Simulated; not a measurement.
**Field gradients of MgSb2O6 from run to run**

Cell of run 1: a computed structure from the Materials Project (it need not be an observed phase).

Space group P4_2/mnm (No. 136); a = 4.6624, c = 9.2637 Å.

| site | Wyckoff | site symmetry | x | y | z |
| --- | --- | --- | --- | --- | --- |
| Mg | 2a | m.mm | 0.0000 | 0.0000 | 0.0000 |
| Sb | 4e | 2.mm | 0.5000 | 0.5000 | 0.8323 |
| O7 | 8j | ..m | 0.6984 | 0.6984 | 0.6719 |
| O13 | 4f | m.2m | 0.3099 | 0.3099 | 0.0000 |

One atom of each set is listed.

All runs are DFT with the program (plane waves and PAW, scalar-relativistic unless spin–orbit coupling is named, Γ-centred meshes, Fermi–Dirac smearing where given) in this cell.

Run 1: PBE, atoms as given; 420 eV, 5×5×3 k-points, smearing 0.02 eV.
Run 2: r2SCAN, atoms as given; 500 eV, 5×5×3 k-points, smearing 0.02 eV.
Run 3: PBE with spin–orbit coupling, atoms as given; 420 eV, 5×5×3 k-points, smearing 0.02 eV.

```
run   Sb V_zz (η)   O7 V_zz (η)   O13 V_zz (η)
  1  -4.19 (0.27)  11.62 (0.82)  -10.43 (0.93)
  2             ?             ?              ?
  3  -4.13 (0.26)  11.64 (0.82)  -10.45 (0.93)
```

V_zz in 10²¹ V/m²; 3 of the 4 sets of like atoms are followed.

Task: Estimate the row of run 2.

Result: Sb: -4.34 (0.26); O7: 11.64 (0.81); O13: -10.40 (0.97). It lies nearest to run 1, from whose tensors on these sites it differs by 0.18 at most (largest principal value of the difference, on O13). Taken one at a time, the functional (r2SCAN with its higher cutoff) moves the tensors on these sites by up to 0.18 (largest principal value of the change, on O13), spin–orbit coupling by 0.07 (Sb).

With these PAW files V_zz is typically within 2 to 3 % of all-electron values, but misses above 10 % occur on Sb. In runs 1, 3 the atoms aren't at the calculated equilibrium (largest force 0.39, 0.39 eV/Å). The cell isn't the equilibrium one in runs 1, 3 (calculated pressure 9, 9 GPa), and the entry's cell may itself be off.

Cost: 3 timed runs behind this (inputs of 18 atoms) needed 38 s to 5.6 min of wall time each, on one thread of Arm Neoverse N1. Launch command: `dft run input.yaml --threads 1 --pin off --max-ram 2560MiB --backend cpu --events-out ev --progress --plain --runs-dir out`. The hosts were shared, so the times are rough. The program was a development build.
